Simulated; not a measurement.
**Be: competing structures**

Computed with an electronic-structure code, DFT r2SCAN, scalar-relativistic, plane waves, PAW. All cells share a 500 eV cutoff and Γ-centred k meshes spaced at most 0.3 Å⁻¹ (0.19 for metals, 2π included).

These are static lattice energies at zero pressure. Larger cells and other orderings weren't all tried, so the list isn't exhaustive. For metals, differences of a few meV/atom aren't resolved. No run is spin-polarised.

| # | started from | space group | atoms | V (Å³/atom) | ΔE (meV/atom) | gap on mesh (eV) |
| --- | --- | --- | --- | --- | --- | --- |
| 1 | database cell | P6_3/mmc (No. 194) | 2 | 7.9 | 0 | 0.00 |
| 2 | samarium (9R) type | R-3m (No. 166) | 3 | 7.9 | 21 | 0.00 |
| 3 | dhcp type | P6_3/mmc (No. 194) | 4 | 7.9 | 32 | 0.00 |
| 4 | database cell | P4_2/mnm (No. 136) | 4 | 8.0 | 52 | 0.00 |
| 5 | fcc type | Fm-3m (No. 225) | 1 | 7.9 | 83 | 0.00 |
| 6 | database cell | Im-3m (No. 229) | 1 | 7.8 | 97 | 0.00 |
| 7 | beta-tungsten (A15) type | Pm-3n (No. 223) | 8 | 8.1 | 109 | 0.00 |
| 8 | omega type | P6/mmm (No. 191) | 3 | 8.1 | 191 | 0.00 |
| 9 | black phosphorus type, changed | Fmmm (No. 69) | 2 | 8.9 | 353 | 0.00 |
| 10 | simple hexagonal type | P6/mmm (No. 191) | 1 | 9.8 | 548 | 0.00 |
| 11 | beta-tin type | I4_1/amd (No. 141) | 2 | 9.3 | 760 | 0.00 |
| 12 | graphite type, changed | P6_3/mmc (No. 194) | 4 | 10.4 | 876 | 0.00 |
| 13 | alpha-boron type, changed | R-3m (No. 166) | 12 | 11.2 | 886 | 0.00 |
| 14 | lonsdaleite type, changed | P6/mmm (No. 191) | 2 | 11.9 | 970 | 0.00 |
| 15 | simple cubic type | Pm-3m (No. 221) | 1 | 10.2 | 1060 | 0.00 |
| 16 | diamond type | Fd-3m (No. 227) | 2 | 15.0 | 1715 | 0.00 |

The lowest structure: Space group P6_3/mmc (No. 194), hexagonal, a = 2.264 Å, c = 3.563 Å. Be has 12 Be at 2.21–2.26 Å.

```xyz
2
Lattice="2.2641 0.0000 0.0000 -1.1320 1.9607 0.0000 0.0000 0.0000 3.5632" Properties=species:S:1:pos:R:3 pbc="T T T"
Be    0.0000    1.3072    0.8908
Be    1.1320    0.6536    2.6724
```

The second: Space group R-3m (No. 166), trigonal, a = 2.256 Å, c = 16.120 Å. Be on Wyckoff site a (1 atom of the primitive cell) has 12 Be at 2.22–2.26 Å; Be on Wyckoff site c (2 atoms of the primitive cell) has 12 Be at 2.20–2.26 Å.

Timing: 27 of the runs behind this (r2SCAN cell relaxation) took 5.3 s to 6 min of wall time each (median 29 s), on 1 to 2 threads of various AMD EPYC, Arm Neoverse and Intel Xeon processors (where recorded). Some hosts were shared with other jobs. The program was a development build.
